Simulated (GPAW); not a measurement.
Write an ASE script for GPAW 26.7.0 that does the following.

```yaml
Task: single point
Functional: TB-mBJ
Potentials_or_basis: GPAW PAW data sets for LDA (gpaw-data 1.2.1)
Cutoff: 800 eV
Basis: pw
k_mesh: 6 × 4 × 4
Occupations: fermi-dirac, width 0.05 eV
Spin: no spin polarisation
Maxiter: 150
```

CaF2:

```
CELL_PARAMETERS angstrom
3.53250 0.00000 0.00000
0.00000 4.16744 0.00000
0.00000 0.00000 5.97778
ATOMIC_POSITIONS crystal
Ca 0.00000 0.85503 0.20191
Ca 0.00000 0.14497 0.70191
F 0.50000 0.91036 0.48008
F 0.00000 0.36682 0.35101
F 0.00000 0.63318 0.85101
F 0.50000 0.08964 0.98008
```

The cell comes from a database or a generator and needn't be the stable form of this composition.

The input as run:

run.py

```python
from ase import Atoms
from ase.dft.bandgap import bandgap
from ase.io import write
from gpaw import GPAW, PW

atoms = Atoms(['Ca', 'Ca', 'F', 'F', 'F', 'F'],
              cell=[[3.532502, 0.0, 0.0],
                    [0.0, 4.167439, 0.0],
                    [0.0, 0.0, 5.977778]],
              scaled_positions=[[0.0, 0.855033, 0.201911],
                                [0.0, 0.144967, 0.701911],
                                [0.5, 0.910365, 0.480081],
                                [0.0, 0.36682, 0.351008],
                                [0.0, 0.63318, 0.851008],
                                [0.5, 0.089635, 0.980081]],
              pbc=True)

calc = GPAW(mode=PW(800),
            xc='TB09',
            kpts={'size': (6, 4, 4), 'gamma': True},
            occupations={'name': 'fermi-dirac', 'width': 0.05},
            nbands=40,
            convergence={'density': 1e-05, 'energy': 1e-05},
            eigensolver='cg',
            maxiter=150,
            txt='gpaw.txt')
atoms.calc = calc
energy = atoms.get_potential_energy()
calc.write('gs.gpw')
write('result.traj', atoms)
print('Fermi level:', round(calc.get_fermi_level(), 4), 'eV')
print(f'Gap: {bandgap(calc)[0]:.4f} eV, direct: {bandgap(calc, direct=True)[0]:.4f} eV')
```

Potentials or basis: GPAW PAW data sets for LDA (gpaw-data 1.2.1), pw.

The run is started by

```sh
$ OMP_NUM_THREADS=1 python run.py
```

It gave:

```json
{"Band gap on the k mesh": "8.50 eV, indirect (least direct gap 8.80 eV)"}
```

Caveat: a model potential gives levels but no total energy.

It took 7.3 min on 1 thread of Arm Neoverse V2 (shared host), peak memory 0.41 GiB.
